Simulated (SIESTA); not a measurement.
## GeSe2 under changes of volume

One of the cells (28.111 Å³/atom); the others are scaled copies at fixed shape and fractional positions:

```
CELL_PARAMETERS angstrom
-2.96832 2.96832 4.78565
2.96832 -2.96832 4.78565
2.96832 2.96832 -4.78565
ATOMIC_POSITIONS crystal
Se 0.11296 0.12500 0.48796
Se 0.87500 0.36296 0.98796
Se 0.37500 0.88704 0.01204
Se 0.63704 0.62500 0.51204
Ge 0.00000 0.00000 0.00000
Ge 0.75000 0.25000 0.50000
```

The cell comes from a database or a generator and needn't be the stable form of this composition.

| Item | Value |
| --- | --- |
| Program | SIESTA 5.4.2 |
| Functional | LDA |
| Potentials or basis | PseudoDojo 0.4 standard (LDA files) |
| Basis | DZP (energy shift 0.003 Ry; two zetas on semicore shells) |
| Grid cutoff | 800 Ry |
| Energy shift | 0.003 Ry |
| k mesh | 4 × 4 × 4 |
| Occupations | fermi-dirac, width 0.05 eV |
| Spin | no spin polarisation |

| volume (Å³/atom) | energy over the lowest point (meV/atom) | pressure (GPa) | gap on the mesh (eV) | largest force (eV/Å) |
| --- | --- | --- | --- | --- |
| 26.424 | 18.42 | 3.8 | 1.71 | 1.158 |
| 26.986 | 7.78 | 2.3 | 1.66 | 0.934 |
| 27.548 | ? | ? | ? | ? |
| 28.111 | 0.00 | 0.0 | 1.55 | 0.538 |
| 28.673 | 1.86 | -1.0 | 1.49 | 0.362 |
| 29.235 | 7.01 | -1.9 | 1.41 | 0.198 |
| 29.797 | 15.11 | -2.7 | 1.33 | 0.048 |

**Question.** What does the run at 27.548 Å³/atom give?

**Answer.** Energy over the lowest point 1.81 meV/atom; pressure 1.1 GPa; gap on the mesh 1.60 eV; largest force 0.728 eV/Å.

Worked out: A Birch-Murnaghan fit of order 3 (a polynomial in V^(-2/3)) to the other rows has its minimum at 28.10 Å³/atom with B0 = V·E''(V) = 53 GPa and B' = 4.8 at fixed shape and positions, which overstates the stiffness. It gives 1.82 meV/atom at 27.548 Å³/atom, against the run's 1.81, and -dE/dV = 1.1 GPa, against 1.1. A parabola through the other rows of the gap, of slope -2.74 eV per unit of ln V there, gives 1.61 eV, against the run's 1.60.

Energies are extrapolated to zero smearing.

Caveats: the basis of atomic orbitals isn't converged, which shifts pressures, moduli and gaps; forces of over 1 eV/Å show positions far from the minimum, so gaps and moduli don't describe the material at rest (some runs).

A mesh can miss the band edges. Spin-orbit coupling on Ge, Se is left out.

Timing: 7 timed runs behind this (LDA single point; inputs of 6 atoms) needed 80 to 93 s of wall time each (median 83 s), on one thread of Arm Neoverse V1. Launch command of the longest: `siesta GeSe2.fdf > GeSe2.out 2>&1`. The hosts were shared with other jobs.
